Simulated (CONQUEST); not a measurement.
Crystal: TlCl.

```xyz
2
Lattice="3.8340 0.0000 0.0000 0.0000 3.8340 0.0000 0.0000 0.0000 3.8340" Properties=species:S:1:pos:R:3 pbc="T T T"
Tl    0.0000    0.0000    0.0000
Cl    1.9170    1.9170    1.9170
```

* Program: CONQUEST 1.3
* Task: single point
* Functional: PBE
* Potentials or basis: PseudoDojo NC PBE, DZP, grid cutoff 120 Ha
* k mesh: 7 × 7 × 7
* Occupations: fermi-dirac, width 0.05 eV
* Spin: no spin polarisation

On this cell: pressure 1.2 GPa; largest force zero by symmetry; band gap on the k mesh 2.61 eV, direct.

The same run follows on a disturbed copy (atoms moved at random, drawn with an rms of 0.05 Å):

```
Tl Cl
1.0
     3.83400    0.00000    0.00000
     0.00000    3.83400    0.00000
     0.00000    0.00000    3.83400
Tl Cl
1 1
Direct
  0.01465 0.00856 0.01007
  0.49637 0.50706 0.50258
```

Q: What does the disturbed cell give?

A: The energy moves by +1.2 meV/atom; pressure 1.1 GPa; largest force 0.039 eV/Å; band gap on the k mesh 2.61 eV, indirect (least direct gap 2.62 eV).

Forces in eV/Å, atoms in the order of the input:
```
Tl  -0.032 -0.014 -0.019
Cl   0.028  0.010  0.016
```

Stress tensor (GPa, compression positive):
```
0.99 0.00 0.01
0.00 1.14 0.00
0.01 0.00 1.05
```

Caveats: spin-orbit coupling is left out, which as a rule narrows the gap of such compounds by several tenths of an eV; an odd mesh through Γ misses points on the zone boundary, where band edges often lie; the basis of atomic orbitals isn't converged, which shifts pressures, moduli and gaps.

Run times: two timed runs behind this (PBE single point) needed 24 s of wall time each, on one thread of Intel Xeon Platinum 8488C (Sapphire Rapids). Launch command: `OMP_NUM_THREADS=1 Conquest`. The hosts were shared, so the times are rough.
